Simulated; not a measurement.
## CdI2: equation of state with PBEsol

The system is CdI2.

```
I Cd
1.0
     4.24400    0.00000    0.00000
    -2.12200    3.67541    0.00000
     0.00000    0.00000    6.85900
I Cd
2 1
Direct
  0.66667 0.33333 0.75080
  0.33333 0.66667 0.24920
  0.00000 0.00000 0.00000
```

```
Program             : unnamed code
Task                : equation of state
Functional          : PBEsol
Potentials or basis : all-electron LAPW, scalar-relativistic
Basis error allowed : 0.002 eV/atom
k mesh              : 7 × 7 × 4
Occupations         : fermi-dirac, width 0.05 eV
Spin                : no spin polarisation
```

| Property | Result |
| --- | --- |
| Equilibrium volume | 35.25 Å³/atom |
| Bulk modulus at fixed shape and positions | 35 GPa |
| Pressure derivative of the bulk modulus | 5.1 |

Energy against volume, from the lowest point:
| volume (Å³/atom) | energy (meV/atom) |
| --- | --- |
| 33.523 | 9.97 |
| 34.237 | 3.09 |
| 34.950 | 0.00 |
| 35.663 | 0.23 |
| 36.377 | 3.41 |
| 37.090 | 9.19 |
| 37.803 | 17.27 |

All runs of the series together: 63 s on 2 threads of Arm Neoverse V2 (shared host).

Caveat: the cell was scaled at fixed shape and fractional positions, which overstates the stiffness of a crystal with free parameters, most of all of layers and chains; this functional lacks dispersion, which binds the layers, so the pressure and a relaxed spacing across them are unreliable. The run has no spin-orbit coupling, so splittings on I are missing.
